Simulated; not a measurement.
# LiHO: reading a single point

```xyz
6
Lattice="3.5981 0.0000 0.0000 0.0000 3.5981 0.0000 0.0000 0.0000 4.3977" Properties=species:S:1:pos:R:3 pbc="T T T"
O     0.0000    1.7991    0.8536
O     1.7991    0.0000    3.5441
H     0.0000    1.7991    1.7907
H     1.7991    0.0000    2.6069
Li    0.0000    0.0000    0.0000
Li    1.7991    1.7991    0.0000
```

Single point with PBE, no spin polarisation. Cutoff 420 eV, PAW datasets, 7×7×6 Γ-centred k mesh, gaussian filling (width 0.1162 eV).

- Band edges: Within 0.7 eV of the edges, the states project mainly on O p (97 %) below the gap and on Li s (46 %), O s (21 %) and H s (16 %) above it.
- Stress: The pressure is 2.1 GPa (compression positive), so with the atoms held at these fractions the cell would first expand; the forces are large, so a full relaxation may end otherwise. The principal stresses -1.2, -1.2, 8.6 GPa differ, so its shape would change too.
- Formation energy: -1.55 eV an atom against the elements' usual phases (free molecules for gases, crystals otherwise, with no correction for O₂ or N₂), so it is bound against them; other compounds may still compete. Relaxing would lower it.
- Electronic structure: The gap is 4.16 eV, direct at the points sampled.
- Forces: The largest is on O1 (and as large on other atoms): 1.82 eV/Å, components (0.00, 0.00, -1.82). It makes 180° with the line to a nearest neighbour, H3 at 0.94 Å, pointing away from it.
- Charges: Bader charges in e: Li +0.88, H +0.54, O -1.42. In the mean Li gives up most and O takes most.

Origin: a database entry at a rescaled volume. Caveats: atoms or cell far from equilibrium.

Run time: the run behind this (6 atoms in its input) took 68 s (wall time) on one thread (processor not recorded). The program was a development build.
